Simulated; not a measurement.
## MnHg: tetragonal deformation path

All numbers below come from DFT PBEsol, scalar-relativistic, plane waves, PAW. The runs took a 420 eV cutoff, a Γ-centred 16×16×16 mesh and Gaussian smearing (0.15 eV). Spin–orbit coupling is left out, which matters for the heavy elements here. Collinear spins, started from moments 4.2, 0.0 μB in atom order; the magnetic state may not be the lowest. Energies are free energies at this smearing, counted from the undisturbed cell; pressure is positive in compression.

Reference structure (as given, not relaxed at this level; it stands at -3.9 GPa, and it needn't be the usual structure):

```
Mn Hg
1.0
     3.28800    0.00000    0.00000
     0.00000    3.28800    0.00000
     0.00000    0.00000    3.31300
Mn Hg
1 1
Direct
  0.50000 0.50000 0.50000
  0.00000 0.00000 0.00000
```

At fixed volume and fractional coordinates, lengths along (0.000, 0.000, 1.000) are scaled against those across it; ρ is that ratio over its starting value. The cell is metallic on the mesh throughout. At ρ = 0.992 the cell becomes cubic (Pm-3m), and there the slope of the energy vanishes by symmetry.

| ρ | ΔE (meV/atom) |
| --- | --- |
| 0.850 | 17.7 |
| 0.920 | 3.0 |
| 1.000 | 0.0 |
| 1.100 | 1.7 |
| 1.200 | 3.2 |

Predict the moment (μB/cell) at each point.

| ρ | moment (μB/cell) |
| --- | --- |
| 0.850 | 3.81 |
| 0.920 | 3.85 |
| 1.000 | 3.87 |
| 1.100 | 3.84 |
| 1.200 | 3.81 |

Run times: 4 of the runs behind this (PBEsol single point; inputs of 2 atoms) took 49 to 55 s of wall time each, on one thread of Arm Neoverse V1. Launch command: `dft run input.yaml --threads 1 --pin off --max-ram 2560MiB --backend cpu --events-out ev --progress --plain --runs-dir out`. The hosts were shared, and the program was a development build.
